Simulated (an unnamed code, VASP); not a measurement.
One calculation of Li, two programs

Contents of INCAR:

```
SYSTEM = Li
  ALGO = Normal
  EDIFF = 1E-8
  ENCUT = 520
  GGA = CA
  ISIF = 2
  ISMEAR = -1
  LASPH = .TRUE.
  LCHARG = .FALSE.
  LEFG = .TRUE.
  LREAL = .FALSE.
  LWAVE = .FALSE.
  NBANDS = 8
  NELM = 60
  PREC = Accurate
  SIGMA = 0.08
```

File KPOINTS:

```
k-points
0
G
  16 16 16
  0 0 0
```

POSCAR

```
Li
1.0
    0.0000000000      2.1668323349      2.1668323349
    2.1668323349      0.0000000000      2.1668323349
    2.1668323349      2.1668323349      0.0000000000
Li
1
Direct
    0.0000000000      0.0000000000      0.0000000000
```

Input for the unnamed code:

```yaml
crystal:
  lattice:
    - [0.0, 2.1668323349, 2.1668323349]
    - [2.1668323349, 0.0, 2.1668323349]
    - [2.1668323349, 2.1668323349, 0.0]
  atoms:
    - { symbol: Li, position: [0.0, 0.0, 0.0] }
kpoints:
  mp_grid: { grid: [16, 16, 16] }
  band_path:
    path:
      - [0.0, 0.0, 0.0]
      - [0.5, 0.0, 0.5]
      - [0.625, 0.25, 0.625]
      - [0.375, 0.375, 0.75]
      - [0.0, 0.0, 0.0]
      - [0.5, 0.5, 0.5]
      - [0.5, 0.25, 0.75]
      - [0.5, 0.0, 0.5]
    npoints: 14
scf:
  occupations: { method: fermi_dirac, width: 0.08 }
hamiltonian:
  xc: lda
  pseudopotentials: { kind: paw }
output:
  forces: true
  stress: true
  eigenvalues: true
  efg: { contact_densities: true }
  populations: true
  bader: true
  dos: { projected: true, de: 0.2, e_range: [-14, 8] }
  write_density: true
  write_potential: true
  elf: true
  volumetric_format: npy
```

Alike in both runs: task electric field gradients; functional LDA; k mesh 16 × 16 × 16; occupations fermi-dirac, width 0.08 eV; no spin polarisation.

```csv
,VASP,unnamed code
version,VASP 6.6.1,unnamed code
potentials or method,"VASP PAW LDA potentials, release 64 (Li_sv)","PAW with the unnamed code's default frozen-core files, scalar-relativistic"
plane-wave cutoff (eV),520,420
valence electrons in the cell,3,3
```

|  | VASP | unnamed code | unnamed code less VASP |
| --- | --- | --- | --- |
| Vzz of the field gradient on the site that differs most (V/Å²) | 0.0 | 0.0 | 0.00 |

How long it took:

- unnamed code: 42 s of wall time on 1 thread of an Arm Neoverse V1, started by `dft run input.yaml --threads 1 --pin off --max-ram 2048MiB --backend cpu --events-out ev --progress --plain --runs-dir out`.

Each time is that of a single run on a host shared with other jobs, which can slow it. A run may also have computed things that aren't shown. The unnamed code was a development build. These times show the scale of the cost.
